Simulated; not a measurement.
Write the native input for the program that does the following.

| Property | Result |
| --- | --- |
| Task | band structure |
| Functional | r2SCAN |
| Potentials or basis | built-in PAW |
| Cutoff | 500 eV (not typed: the program's choice for these potentials) |
| k mesh | 7 × 7 × 6 |
| Occupations | fermi-dirac, width 0.05 eV |
| Spin | no spin polarisation |
| Path | [["G", "M", "K", "G", "A", "L", "H", "A"], ["L", "M"], ["K", "H"]] |
| Points for each segment of the path | 14 |

TiP:

```
Ti P
1.0
     4.23391    0.00000    0.00000
    -2.11696    3.66667    0.00000
     0.00000    0.00000    4.87092
Ti P
2 2
Direct
  0.33333 0.66667 0.25000
  0.66667 0.33333 0.75000
  0.66667 0.33333 0.25000
  0.33333 0.66667 0.75000
```

The cell comes from a database or a generator and needn't be the stable form of this composition.

One way to write it, as run:

input.yaml

```yaml
crystal:
  lattice:
    - [4.2339101657, 0.0, 0.0]
    - [-2.1169550828, 3.6666737608, 0.0]
    - [0.0, 0.0, 4.870924]
  atoms:
    - { symbol: Ti, position: [0.3333333333, 0.6666666667, 0.25] }
    - { symbol: Ti, position: [0.6666666667, 0.3333333333, 0.75] }
    - { symbol: P, position: [0.6666666667, 0.3333333333, 0.25] }
    - { symbol: P, position: [0.3333333333, 0.6666666667, 0.75] }
hamiltonian:
  xc: r2scan
  pseudopotentials: { kind: paw }
kpoints:
  mp_grid: { grid: [7, 7, 6] }
  band_path:
    path:
      - [[0.0, 0.0, 0.0], [0.5, 0.0, 0.0], [0.3333333333, 0.3333333333, 0.0], [0.0, 0.0, 0.0], [0.0, 0.0, 0.5], [0.5, 0.0, 0.5], [0.3333333333, 0.3333333333, 0.5], [0.0, 0.0, 0.5]]
      - [[0.5, 0.0, 0.5], [0.5, 0.0, 0.0]]
      - [[0.3333333333, 0.3333333333, 0.0], [0.3333333333, 0.3333333333, 0.5]]
    npoints: 14
scf:
  occupations: { method: fermi_dirac, width: 0.05 }
  n_extra_bands: 10
output:
  forces: true
  stress: true
  eigenvalues: true
  fatbands: false
```

Potentials or basis: built-in PAW.

Run with:

```console
$ dft run input.yaml --threads 2 --pin off --max-ram 5632MiB --backend cpu --events-out ev --progress --plain --runs-dir out
```

It gave:

- Pressure: -0.8 GPa
- Band gap on the k mesh: none (metal or under the smearing width)

Caveat: the PAW data sets come from PBE, with cores solved anew for the run's functional, which leaves a small shift of forces and pressure.

Wall time 10 s on 2 threads of Arm Neoverse V2, on a shared host, peak memory 0.53 GiB.
